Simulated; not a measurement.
**GaP: Pb on a Ga site**

Level of theory: PBEsol, collinear spin where a state has unpaired electrons to hold, scalar-relativistic; plane waves to 420 eV (PAW set soft_2), k-mesh 2×2×2 shifted by half a step.

The relaxed host crystal (Kohn–Sham gap 1.45 eV over the whole zone):

```yaml
crystal:
  lattice:
    - [0.00000, 2.71922, 2.71922]
    - [2.71922, 0.00000, 2.71922]
    - [2.71922, 2.71922, 0.00000]
  atoms:
    - { symbol: Ga, position: [0.00000, 0.00000, 0.00000] }
    - { symbol: P, position: [0.25000, 0.25000, 0.25000] }
```

Supercell of 32 atoms, rows of the matrix [[1,-3,1],[1,1,-3],[1,1,1]] times the cell vectors; Pb on a Ga site at (0.000, 0.000, 0.000) in fractions of the cell above. Atoms are relaxed at the host's cell; charged cells sit in a uniform background.

Q: How does the lattice relax around the defect, and where do the electrons go?

A: Distances from the Pb atom (Å), by shell of the perfect crystal:

```csv
shell,perfect crystal,charge +1,charge 0
4 P,2.35,2.55,2.62
```

```
charge  moment of the cell (μB)  moment on Pb (μB)  gap of the cell on the mesh (eV)                                carriers
    +1                     0.00               0.00                              1.85                       none in the bands
     0                     0.50               0.04                              0.00  in a band of the host or near its edge
```

On this mesh the host's own supercell has a gap of 2.18 eV.

Q: What do these numbers say about the valence and the carriers?

A: At charge 0 a carrier lies in a band of the host or at its edge (levels aligned by the semicore states), so it isn't shown to be bound to the defect (semilocal functionals spread carriers too far and can miss a bound one), and no level is taken from that state.

Q: Which charge does the defect take as the Fermi level crosses the gap?

A: No transition between neighbouring charges can be given. Lowest charge for a Fermi level at the valence band top: +1, at mid gap: +1 (among the charges +1, 0). With the Fermi level at the valence band top the state +1 costs 1.52 eV, and 2.25 eV with the Fermi level at mid gap, which lies 0.73 eV above the valence band top; atoms are taken from and to the elements' standard states.

No formation energy is given for the neutral state, since the neutral cell holds a carrier in a band.

Relaxed cell at charge +1:

```
GaP Pb_Ga charge 1
1.0
    -5.4384    5.4384   -5.4384
    -5.4384   -5.4384    5.4384
     5.4384    5.4384    5.4384
Pb Ga P
1 15 16
Direct
  0.2500 0.2500 0.5000
  0.9948 0.5017 0.5000
  0.9948 0.2500 0.7517
  0.7500 0.7500 0.5000
  0.7569 0.5052 0.7552
  0.7500 0.2500 0.0000
  0.5017 0.9948 0.5000
  0.5052 0.7569 0.7552
  0.5052 0.5052 0.0069
  0.5017 0.2500 0.2448
  0.2500 0.9948 0.7517
  0.2500 0.7500 0.0000
  0.2500 0.5017 0.2448
  0.9983 0.9983 0.9931
  0.9983 0.7431 0.2483
  0.7431 0.9983 0.2483
  0.9788 0.9788 0.2288
  0.7513 0.2500 0.2488
  0.7513 0.9988 0.5000
  0.5012 0.5012 0.2525
  0.5212 0.2500 0.5000
  0.5012 0.0025 0.7512
  0.2500 0.7513 0.2488
  0.2500 0.5212 0.5000
  0.2500 0.2500 0.7712
  0.2500 0.9988 0.0013
  0.9988 0.7513 0.5000
  0.0025 0.5012 0.7512
  0.9988 0.2500 0.0013
  0.7487 0.7487 0.7475
  0.7487 0.4975 0.9987
  0.4975 0.7487 0.9987
```

Caveats: semilocal functionals make gaps too small, which shifts levels too; small supercell, so energies and levels can be off by tenths of an eV; the atoms kept the symmetry of the start, so a distorted state could lie lower; the program doubts the potential alignment, as is usual in cells this small.

Cost: 6 of the runs behind this took 1.4 to 54 s of wall time each (median 5.7 s), on 8 threads of AMD EPYC 7B13 (Zen 3). Of these: PBEsol cell relaxation (2 atoms), 1.6 s; PBEsol phonon run, 5.6 s; PBEsol single point (32 atoms), 5.8 s; PBEsol relaxation (2 runs, 32 atoms), 20 to 54 s each. Launch command: `dft run input.yaml --threads 8 --pin off --max-ram 16384MiB --backend cpu --events-out ev --progress --plain --runs-dir out`. This isn't a like-for-like benchmark. The machines were shared with other jobs. The program was a development build.
